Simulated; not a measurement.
**Ti3Nb: what symmetry allows forces and stress to be**

```
CELL_PARAMETERS angstrom
4.20684 0.00000 0.00000
0.00000 4.20684 0.00000
0.00000 0.00000 4.14484
ATOMIC_POSITIONS crystal
Ti 0.00000 0.50000 0.41446
Ti 0.50000 0.00000 0.58554
Ti 0.50000 0.50000 0.00000
Nb 0.00000 0.00000 0.00000
```

These are results of an electronic-structure code, DFT r2SCAN, scalar-relativistic, plane waves, PAW, not measurements.

Settings: cutoff 500 eV, Γ-centred mesh 10×10×10 on the computed 4-atom cell, Gaussian smearing of 0.10 eV; no spin polarisation.

This distorted cell has space group P-4m2, with 8 operations.

Q: Without a calculation: in which directions can each atom feel a force?

A: A force must be left unchanged by every operation that keeps its atom in place, so it lies in the space that those operations leave fixed. Atoms that the group maps onto each other feel forces of one size.
```tsv
atom	site symmetry	operations at the site	equivalent to atom	allowed force (Cartesian)
Ti1	2mm.	4	1	along (0.00, 0.00, 1.00)
Ti2	2mm.	4	1	along (0.00, 0.00, 1.00)
Ti3	-4m2	8	3	none
Nb4	-4m2	8	4	none
```

That leaves 1 independent force component of 12. A relaxation in this cell that keeps the symmetry moves the atoms in these directions alone.

Q: And the stress tensor?

A: It must be invariant under the point group, which leaves 2 independent components: yz, xz, xy vanish; xx = yy.

Q: Do the computed values obey this?

A: Yes. Forces (eV/Å):
```
Ti1  0.000  0.000  2.914
Ti2  0.000  0.000 -2.914
Ti3  0.000  0.000  0.000
Nb4  0.000  0.000  0.000
```

Stress (GPa, compression positive, xx yy zz yz xz xy): -3.57 -3.57 0.44 0.00 0.00 0.00. The program imposes the same operations on density, forces and stress, so this confirms the analysis and is no independent test of the calculation.

The r2SCAN single point behind this (4 atoms in its input) took 47 s on one thread (processor not recorded). The program was a development build.
